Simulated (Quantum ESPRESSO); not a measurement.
## NbAl3 under changes of volume

One of the cells (15.774 Å³/atom); the others are scaled copies at fixed shape and fractional positions:

```xyz
4
Lattice="-1.9170 1.9170 4.2925 1.9170 -1.9170 4.2925 1.9170 1.9170 -4.2925" Properties=species:S:1:pos:R:3 pbc="T T T"
Nb    0.0000    0.0000    0.0000
Al    1.9170    0.0000    2.1462
Al    0.0000    1.9170    2.1462
Al    0.0000    0.0000    4.2925
```

The cell comes from a database or a generator and needn't be the stable form of this composition.

| Item | Value |
| --- | --- |
| Program | Quantum ESPRESSO 7.5 |
| Functional | r2SCAN |
| Potentials or basis | SG15 PBE 1.2 |
| Cutoff | 1020 eV |
| Density cutoff | 4082 eV |
| k mesh | 4 × 4 × 4 |
| Occupations | fermi-dirac, width 0.05 eV |
| Spin | no spin polarisation |

| volume (Å³/atom) | energy over the lowest point (meV/atom) | pressure (GPa) |
| --- | --- | --- |
| 14.828 | 34.46 | 10.7 |
| 15.143 | 16.52 | 7.1 |
| 15.459 | 5.24 | 3.9 |
| 15.774 | 0.00 | 1.0 |
| 16.089 | ? | ? |
| 16.405 | 5.38 | -4.0 |
| 16.720 | 15.07 | -6.2 |

Task: What does the run at 16.089 Å³/atom give?

Result: Energy over the lowest point 0.22 meV/atom; pressure -1.6 GPa.

Worked out: A Birch-Murnaghan fit of order 3 (a polynomial in V^(-2/3)) to the other rows has its minimum at 15.92 Å³/atom with B0 = V·E''(V) = 134 GPa and B' = 3.9 at fixed shape and positions, which overstates the stiffness. It gives 0.20 meV/atom at 16.089 Å³/atom, against the run's 0.22, and -dE/dV = -1.4 GPa, against -1.6.

Energies are extrapolated to zero smearing.

Caveats: all runs use coarse meshes; the potentials were made for another functional, which shifts forces and pressure.

Timing: 7 timed runs behind this (r2SCAN single point; inputs of 4 atoms) took 3.8 to 3.9 min of wall time each (median 3.8 min), on 2 MPI ranks of Arm Neoverse V2. Launch command: `OMP_NUM_THREADS=1 mpirun -n 2 pw.x -nk 2 -in pw.in > pw.out`. The hosts were shared with other jobs.
